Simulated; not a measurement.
CaF2: moving Ca off its site

CaF2, Fm-3m, a = 5.421 Å. The program: PBEsol, PAW, 420 eV, Γ-centred 8×8×8 mesh on 3 atoms, Gaussian smearing 0.05 eV; no spin polarisation.

```xyz
3
Lattice="0.0000 2.7104 2.7104 2.7104 0.0000 2.7104 2.7104 2.7104 0.0000" Properties=species:S:1:pos:R:3 pbc="T T T"
Ca    0.0000    0.0000    0.0000
F     1.3552    1.3552    1.3552
F     4.0656    4.0656    4.0656
```

Atom 1 (Ca) moves by x along the unit vector (0.577, -0.577, -0.577), with its periodic images; all else is held. y is the free energy of the cell over the start, F the force along the path summed over the moved atoms. Symmetry makes y even in x.

| x (Å) | y (meV) | F (eV/Å) |
| --- | --- | --- |
| -0.200 | ? | ? |
| -0.100 | 22.7 | 0.46 |
| 0.000 | 0.0 | 0.00 |
| 0.025 | 1.4 | -0.11 |
| 0.050 | 5.6 | -0.22 |
| 0.075 | 12.6 | -0.34 |
| 0.125 | 35.9 | -0.59 |
| 0.150 | 52.4 | -0.73 |
| 0.175 | 72.5 | -0.88 |

Question: Fit y = c2 x² + c4 x⁴ to the energies of the other rows, give the force constant, and predict energy and force of the missing row.

Answer: Least squares on the rows shown. y = 2222 x² + 4748 x⁴. The force constant is 2 c2 = 4.44 eV/Å² (for all images moving together, not for a lone atom). The force −dy/dx at the missing row is 1.04 eV/Å (computed 1.04). At x = -0.200 the fit asked for gives 96.5 meV. The run gave 96.5 meV, the same to the digits shown.

Cost: 9 runs of about 0.16 core-minutes in all, on AMD EPYC 9R45 (Zen 5) (shared hosts).